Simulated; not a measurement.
# Calculated with an electronic-structure code: AlAs, relaxation

Run with:

```bash
dft run input.yaml --threads 1 --pin off --max-ram 2560MiB --backend cpu --events-out ev --progress --plain --runs-dir out
```

The input file (plane waves):

```yaml
crystal:
  lattice:
    - [0.0, 2.855708, 2.855708]
    - [2.855708, 0.0, 2.855708]
    - [2.855708, 2.855708, 0.0]
  atoms:
    - { symbol: Al, position: [0.0, 0.0, 0.0], spin: 2.0 }
    - { symbol: As, position: [0.25, 0.25, 0.25] }
  symmetry: { tolerance: 0.0003 }
kpoints:
  mp_grid: { grid: [6, 6, 6], shift: [0, 0, 0] }
scf:
  occupations: { method: fermi_dirac }
  max_iter: 80
hamiltonian:
  pseudopotentials: { kind: paw }
  xc: r2scan
basis:
  ecutwfc: 500
output:
  forces: true
  stress: true
  eigenvalues: true
relax:
  max_steps: 40
  cell: {}
```

Origin of the cell: a database entry, scaled a little.

Output:

```
Error: inconsistent input (magnetization.spin_polarized): false but per-atom `spin:`, `per_species`, `initial_magnetization`, `magnetic_field`, or `spin_locking` is set
```

Question: What went wrong?

Answer: It holds a moment without spin polarisation: `magnetization` left out; `crystal.atoms[0].spin` typed as 2.0. The input was rejected before any iteration.

Time and hardware: the run behind this (2 atoms in its input) lasted 0.02 s of wall time on one thread of Arm Neoverse V2. The host was shared, so the time is rough. The program was a development build.
